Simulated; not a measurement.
Clean, relaxed (100) surface of InAs, space group F-43m (No. 216) (top face towards +c; atoms held fixed, by place in the list: 1, 2, 3):

```xyz
6
Lattice="4.3045 0.0000 0.0000 0.0000 4.3045 0.0000 0.0000 0.0000 24.6093" Properties=species:S:1:pos:R:3 pbc="T T T"
As    0.0000    2.1522    8.5000
In    2.1522    2.1522   10.0219
As    2.1522    0.0000   11.5437
In    0.0000    0.0000   13.0236
As    0.0000    2.1522   14.5874
In    2.1522    2.1522   16.1646
```

Computed with DFT PBEsol, scalar-relativistic, plane waves, PAW. Settings: cutoff 420 eV, Γ-centred mesh 7×7×1 on the computed 6-atom cell, Gaussian smearing of 0.10 eV; no spin polarisation. A dipole correction removes the field between periodic images along c.

The adsorption energy is E(slab + adsorbate) − E(slab) − E(free adsorbate, spin-polarised where open-shell). With the adsorbate the cell is lengthened along c to keep the vacuum.

Problem. O (atom) is put at the bridge (In-In) at (0.50, 0.00), 1.0 Å under the top layer site, one adsorbate per 18.5 Å². What structure does it relax to?

Solution. E_ads = -4.75 eV. Contacts: O–In 2.17 Å.

```
CELL_PARAMETERS angstrom
4.30449 0.00000 0.00000
0.00000 4.30449 0.00000
0.00000 0.00000 26.60933
ATOMIC_POSITIONS crystal
As 0.00000 0.50000 0.31944
In 0.50000 0.50000 0.37663
As 0.50000 0.00000 0.43382
In 0.00000 0.00000 0.49127
As 0.00000 0.50000 0.54528
In 0.50000 0.50000 0.60289
O 0.50000 0.00000 0.61252
```

Each end is the local minimum or symmetric point that its start leads to. The slab is only 7.6 Å thick, so the energies aren't converged with thickness.

The adsorbed runs have no spin polarisation, so weakly bound open-shell ends lie too high.

Wall times, where recorded: PBEsol cell relaxation (2 atoms), 39 s on one thread; PBEsol single point, 2.3 min on 4 threads; PBEsol relaxation (3 runs, 6 to 7 atoms), 2.1 to 3.2 min each on 2 threads. They ran on various Arm Neoverse and Intel Xeon processors (where recorded). Launch command of the longest: `dft run input.yaml --threads 2 --pin off --max-ram 5120MiB --backend cpu --events-out ev --progress --plain --runs-dir out`. Each time covers all that its run computed. Some hosts were shared, so the times are rough. The program was a development build.
